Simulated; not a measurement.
The system is PbO (Litharge).

```
Pb O
1.0
     3.99000    0.00000    0.00000
     0.00000    3.99000    0.00000
     0.00000    0.00000    5.01000
Pb O
2 2
Direct
  0.50000 0.00000 0.76000
  0.00000 0.50000 0.24000
  0.50000 0.50000 0.00000
  0.00000 0.00000 0.00000
```

Base run:

- Program: an electronic-structure code
- Functional: RPBE
- Potentials or basis: built-in PAW
- Cutoff: 420 eV (not typed: the program's choice for these potentials)
- k mesh: 7 × 7 × 6
- Occupations: fermi-dirac, width 0.05 eV
- Spin: no spin polarisation

Its results: band gap on the k mesh 1.46 eV, indirect (least direct gap 2.45 eV); pressure 5.6 GPa; largest force 0.155 eV/Å.

Task: The run is repeated on the same cell with these changes: functional from RPBE to PBE; potentials or basis from built-in PAW to SSSP efficiency PAW; cutoff from 420 eV (not typed: the program's choice for these potentials) to 680 eV. What comes out?

Result: Band gap on the k mesh 1.41 eV, indirect (least direct gap 2.36 eV); pressure 3.6 GPa; largest force 0.088 eV/Å.

Caveats: the k mesh misses the band edges, so the gap on the mesh is wider than the one along the path; spin-orbit coupling is left out, which as a rule narrows the gap of such compounds by several tenths of an eV; the PAW data sets come from PBE, with cores solved anew for the run's functional, which leaves a small shift of forces and pressure (some runs).

Wall-clock times with 4 atoms in the input: RPBE band structure, 11 s; PBE band structure, 23 s. They ran on 2 threads of Arm Neoverse N1. Launch command: `dft run input.yaml --threads 2 --pin off --max-ram 5120MiB --backend cpu --events-out ev --progress --plain --runs-dir out`. Each time covers all that its run computed. The hosts were shared, and the program was a development build.
